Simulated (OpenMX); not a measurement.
A run of OpenMX 3.8.5:

File run.py:

```python
from ase import Atoms
from ase.calculators.openmx import OpenMX
from ase.calculators.mixing import SumCalculator
from dftd3.ase import DFTD3

atoms = Atoms(['Pt', 'Sn', 'Sn'],
              cell=[[0.0, 3.2125, 3.2125], [3.2125, 0.0, 3.2125], [3.2125, 3.2125, 0.0]],
              scaled_positions=[[0.0, 0.0, 0.0], [0.75, 0.75, 0.75], [0.25, 0.25, 0.25]],
              pbc=True)

def calculator():
    omx = OpenMX(
        label='Sn2Pt',
        command='openmx',
        nohup=True,
        xc='GGA-PBE',
        kpts=(5, 5, 5),
        system_currentdirectory='./',
        data_path='./DFT_DATA13',
        level_of_fileout=0,
        definition_of_atomic_species=[['Pt', 'Pt7.0-s3p2d2f1', 'Pt_PBE13'], ['Sn', 'Sn7.0-s3p2d2', 'Sn_PBE13']],
        atoms_speciesandcoordinates_unit='Ang',
        atoms_speciesandcoordinates=[['1', 'Pt', '0', '0', '0', 8.0, 8.0], ['2', 'Sn', '0', '0', '0', 7.0, 7.0], ['3', 'Sn', '0', '0', '0', 7.0, 7.0]],
        scf_spinpolarization='off',
        scf_electronictemperature=580.226,
        scf_energycutoff=500.0,
        scf_maxiter=100,
        scf_eigenvaluesolver='band',
        scf_mixing_type='rmm-diisk',
        scf_init_mixing_weight=0.05,
        scf_min_mixing_weight=0.001,
        scf_max_mixing_weight=0.3,
        scf_mixing_history=25,
        scf_mixing_startpulay=8,
        scf_criterion=1e-08,
    )
    return SumCalculator([omx, DFTD3(method='pbe', damping='d3zero')])

atoms.calc = calculator()
print('stress_eV_A3', atoms.get_stress().round(8).tolist())
print('forces_eV_A', atoms.get_forces().round(6).tolist())
print('energy_eV', round(atoms.get_potential_energy(), 6))
print('dispersion_eV', round(atoms.calc.mixer.calcs[1].get_potential_energy(atoms), 6))
```

Potentials or basis: OpenMX 2013 PBE set, Pt7.0-s3p2d2f1, Sn7.0-s3p2d2, grid cutoff 500 Ry.

The run is started by

```console
$ python run.py > run.log
```

Hardware: 1 thread of Intel(R) Xeon(R) 6975P-C (Granite Rapids), on a shared host.

How long does it take, and how much memory?

Wall time 4.2 min on 1 thread of Intel(R) Xeon(R) 6975P-C (Granite Rapids) (shared host), peak memory 1.1 GiB. Counts: k points 63, basis 64, scf iterations 23.
